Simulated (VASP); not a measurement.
MgPd:

```xyz
2
Lattice="3.1600 0.0000 0.0000 0.0000 3.1600 0.0000 0.0000 0.0000 3.1600" Properties=species:S:1:pos:R:3 pbc="T T T"
Pd    1.5800    1.5800    1.5800
Mg    0.0000    0.0000    0.0000
```

Program: VASP 6.6.1. Alike in all runs: cell as given; cutoff (eV) 520. Hardware: 1 thread of AMD EPYC 7R43 64-Core Processor (Zen 3) (shared host).

Problem. Order these runs on this cell by their wall time, lowest first.
A. task single point; level LDA; potentials or basis VASP PAW LDA potentials, release 54 (Pd, Mg); spin off; k mesh 8 × 8 × 8; smearing gaussian 0.1 eV
B. task density of states; level r2SCAN; potentials or basis VASP PAW PBE potentials, release 64 (Pd, Mg); spin non-collinear, random start; k mesh 6 × 6 × 6; smearing methfessel-paxton 0.1 eV
C. task optical spectrum; level MS2; potentials or basis VASP PAW PBE potentials, release 64 (Pd, Mg); spin collinear, ferromagnetic start; k mesh 8 × 8 × 8; smearing methfessel-paxton 0.2 eV; other keys ALGO = Conjugate; ISYM = 1

Solution. A (12 s), C (340 s), B (960 s).

Caveats: spectra need much finer meshes, so this one isn't converged (some runs); independent-particle spectra lack excitons (some runs); the intraband (Drude) part of a metal's response may be missing (some runs).

Runs at the PBE level aren't shown here.
